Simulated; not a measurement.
This script for a comparison of functionals at one structure of NbC, space group Fm-3m with the program, Python API holds a mistake.

`xc_nbc.py`
```python
"""One structure of NbC under several functionals."""

import dft as az
import pandas as pd


def main() -> None:
    nbc = (
        az.Lattice.fcc(4.4691)
        .space_group(225)
        .atom("Nb", (0.0, 0.0, 0.0))
        .atom("C", (0.5, 0.0, 0.0))
        .primitive()
    )

    setup = nbc.calculation()
    setup = setup.basis(-470)
    setup = setup.kpoints(13, 13, 13)
    setup = setup.occupations("fermi_dirac", width=0.15)
    setup = setup.stress()

    rows = []
    for value in ["revpbe", "lda", "pbe"]:
        rep = setup.functional(value).run(threads=1).report
        rows.append((value, rep["free_energy_ev"] / len(rep["lattice"]["sites"]), rep["n_iterations"], sum(rep["stress_gpa"][i][i] for i in range(3)) / 3, rep["n_kpoints"]))

    table = pd.DataFrame(rows, columns=["functional", "F/atom (eV)", "iterations", "P (GPa)", "k-points"])
    print(table.round(5).to_string(index=False))


if __name__ == "__main__":
    main()
```

```console
$ python xc_nbc.py
Traceback (most recent call last):
  File "xc_nbc.py", line 32, in <module>
    main()
    ~~~~^^
  File "xc_nbc.py", line 24, in main
    rep = setup.functional(value).run(threads=1).report
          ~~~~~~~~~~~~~~~~~~~~~~~~~~~^^^^^^^^^^^
  ...
dft.RefusalError: invalid value for `basis.ecutwfc`: must be finite and > 0; got -470 eV
```
(Library frames cut from the traceback.)

Why does it end like this?

The fault: the cutoff is negative. The change:

```diff
--- before
+++ after
@@ -16,3 +16,3 @@
     setup = nbc.calculation()
-    setup = setup.basis(-470)
+    setup = setup.basis(470)
     setup = setup.kpoints(13, 13, 13)
```

With that change:

```console
$ python xc_nbc.py
functional  F/atom (eV)  iterations  P (GPa)  k-points
    revpbe  -2405.07177           6  6.22056        84
       lda  -2343.42639           6 -8.72167        84
       pbe  -2402.17188           6  3.45775        84
```

What to keep in mind:
- No spin polarisation was allowed.
- The smearing is wide enough that free energy and stress hold a thermal part of the electrons.
- Pressure is positive in compression.
- The starting cell is as deposited in a crystallographic database; the results hold for this polymorph, which needn't be the stable one.
- Total energies of different functionals can't be compared; pressures, moments and gaps at this one structure can.
- Wall time of the script: 7.2 s on 1 thread of Intel(R) Xeon(R) Processor @ 2.30GHz (shared host), peak memory 0.54 GiB.
